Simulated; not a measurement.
# Could BiBrO exist in this structure?

Plane-wave DFT with scalar-relativistic PAW potentials. The crystal relaxes under PBE to P4/nmm with a = 3.950 Å, c = 9.289 Å, 24.15 Å³/atom. No spin polarisation.

```
CELL_PARAMETERS angstrom
3.94985 0.00000 0.00000
0.00000 3.94985 0.00000
0.00000 0.00000 9.28913
ATOMIC_POSITIONS crystal
Bi 0.00000 0.50000 0.13631
Bi 0.50000 0.00000 0.86369
Br 0.00000 0.50000 0.69016
Br 0.50000 0.00000 0.30984
O 0.00000 0.00000 0.00000
O 0.50000 0.50000 0.00000
```

Question: Test it against the elements, against displacements at the zone centre and against strain.

Answer:
- Energy over the elements: -1.124 eV/atom (PBE, standard states in the same functional, gases uncorrected)
- Optical modes at Γ: all 15 real, 73 to 461 cm⁻¹ (LDA, without the LO-TO term)
- Least eigenvalue of the elastic tensor: 22 GPa (LDA)

It passes all three tests. So it is a local minimum against everything tried and bound against the elements. Modes at other wave vectors, other structures and decomposition into other compounds weren't tested here. The modes and the tensor belong to cells relaxed at their own level (19.82 Å³/atom for the tensor), not to the cell shown; modes and shear constants soften as a cell grows, so the larger cell shown may fail a test that the smaller one passes.

Spin–orbit coupling is left out, which can shift energies with elements as heavy as these. The cell holds layers, and where no dispersion correction was added their binding is poorly described.

Time and hardware: 9 timed runs behind this needed 3 s to 13 min of wall time each (median 23 s), on 1 to 4 threads of AMD EPYC 9R14 (Zen 4) or Arm Neoverse V1 (where recorded). Among them: PBE cell relaxation (6 atoms), 15 s on one thread; LDA elastic-constant run (6 atoms), 4.9 min on 2 threads; LDA phonon run, 13 min on 2 threads. Each time covers all that its run computed. Some hosts were shared, so the times are rough. The program was a development build.
